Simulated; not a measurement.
**Deforming YN**

```
CELL_PARAMETERS angstrom
0.00000 2.43850 2.43850
2.43850 0.00000 2.43850
2.43850 2.43850 0.00000
ATOMIC_POSITIONS crystal
Y 0.00000 0.00000 0.00000
N 0.50000 0.50000 0.50000
```

Atom numbers follow the list: Y1, N2.

The cell is COD entry 9008768, as deposited and not checked against the literature; nothing was relaxed.

The calculation used an electronic-structure code, DFT, PBE, all-electron PAW with datasets made for the crystal, scalar-relativistic.

Numerical set-up: a Γ-centred 11×11×11 k mesh, Fermi–Dirac smearing of 0.03 eV, cutoff 280 eV (chosen by the program for this cell), no spin polarisation.

The unchanged cell is at 2.96 GPa, so energy changes include a term −P ΔV where the volume moves.

Semilocal functionals give too small gaps.

x, y and z are the Cartesian axes of the cell as listed; fractional coordinates follow a strain, and an engineering shear is twice the off-diagonal strain component.

Vzz stands for the principal value of largest size of the field-gradient tensor, whatever its axis.

Spin–orbit coupling is left out, which moves gradients at and beside heavy atoms by some per cent and at worst by a factor of two.

One change gave: energy change +7 meV/atom; stress change (xx, yy, zz, yz, xz, xy) 2.73, 2.73, -4.51, 0.00, 0.00, 0.00 GPa, compression positive; Vzz in 10²¹ V/m²: Y1 0 → 4.27 (η = 0.00), N2 0 → 0.91 (η = 0.00). Which change was it?
A. atom 1 (Y) moved by (0.0173, 0.0173, 0.0173) Å
B. z strained by +2 % at fixed volume
C. x and y strained by -3 %, z held

B. For x and y strained by -3 %, z held: energy change +55 meV/atom; stress change (xx, yy, zz, yz, xz, xy) 15.59, 15.59, 5.49, 0.00, 0.00, 0.00 GPa, compression positive; Vzz in 10²¹ V/m²: Y1 0 → 4.74 (η = 0.00), N2 0 → 0.94 (η = 0.00). For atom 1 (Y) moved by (0.0173, 0.0173, 0.0173) Å: energy change under 1 meV/atom; stress change (xx, yy, zz, yz, xz, xy) 0.02, 0.02, 0.02, -0.01, -0.01, -0.01 GPa, compression positive; change of the force on Y1 (-0.025, -0.025, -0.025) eV/Å; Vzz in 10²¹ V/m²: Y1 0 → 0.05 (η = 0.00), N2 0 → 0.02 (η = 0.00).

What force constant does this one finite step give for Y1 along its displacement (all its periodic images move with it)?

k = −ΔF·u/|u|² = 1.47 eV/Å², so the force pulls the atom back.

Timing: 4 timed runs behind this (inputs of 2 atoms) needed 8.1 to 14 s of wall time each, on one thread (processor not recorded). The program was a development build.
